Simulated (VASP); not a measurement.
Here is a VASP 6.6.1 calculation.

The input INCAR:

```
SYSTEM = NiO2
PREC = Accurate
ENCUT = 520
EDIFF = 1E-7
ISMEAR = 0
SIGMA = 0.05
LREAL = .False.
LASPH = .True.
NELM = 100
ALGO = Normal
ISIF = 2
LWAVE = .False.
LCHARG = .True.
ISPIN = 2
MAGMOM = 1 -0.5 0 0 0 0
LORBIT = 11
LMAXMIX = 4
LDAU = .True.
LDAUTYPE = 2
LDAUL = 2 -1
LDAUU = 6 0
LDAUJ = 0 0
LDAUPRINT = 1
GGA = PE
LELF = .True.
LVHAR = .True.
NBANDS = 35
```

KPOINTS

```
Automatic mesh
0
Gamma
  8 8 2
  0 0 0
```

File POSCAR:

```
NiO2
1.0
    2.4376995600     -1.4070497400      0.0000000000
    2.4376995600      1.4070497400      0.0000000000
   -3.2146394200      0.0000000000      9.0506183600
Ni O
2 4
Direct
    0.0000000000      0.0000000000      0.0000000000
    0.0000000000      0.0000000000      0.5000000000
    0.7380000000      0.7380000000      0.1155000000
    0.7380000000      0.7380000000      0.6155000000
    0.2620000000      0.2620000000      0.3845000000
    0.2620000000      0.2620000000      0.8845000000
```

Potentials or basis: VASP PAW PBE potentials, release 64 (Ni, O).

Run with:

```console
$ cat potpaw_PBE.64/Ni/POTCAR potpaw_PBE.64/O/POTCAR > POTCAR
$ mpirun -np 1 vasp_std > vasp.out
```

Q: Predict the net moment.

A: 0.00 μB per cell.

Q: Estimate the site moments.

A: Ni +0.47, -0.01; O -0.19, -0.00 μB.

Q: What does it give for the band gap on the k mesh?

A: 0.56 eV.

Q: Estimate the largest force.

A: 2.000 eV/Å.

Stress tensor (GPa, compression positive):
```
-14.12   0.00   2.31
  0.00 -12.85   0.00
  2.31   0.00 -16.98
```

Caveat: forces of over 1 eV/Å show positions far from the minimum, so gaps and moduli don't describe the material at rest. A k mesh can miss the band edges.

Time and hardware: the PBE+U single point behind this (6 atoms in its input) needed 7.3 min of wall time on one MPI rank of Intel Xeon Platinum 8488C (Sapphire Rapids). The host was shared with other jobs, which can slow a run.
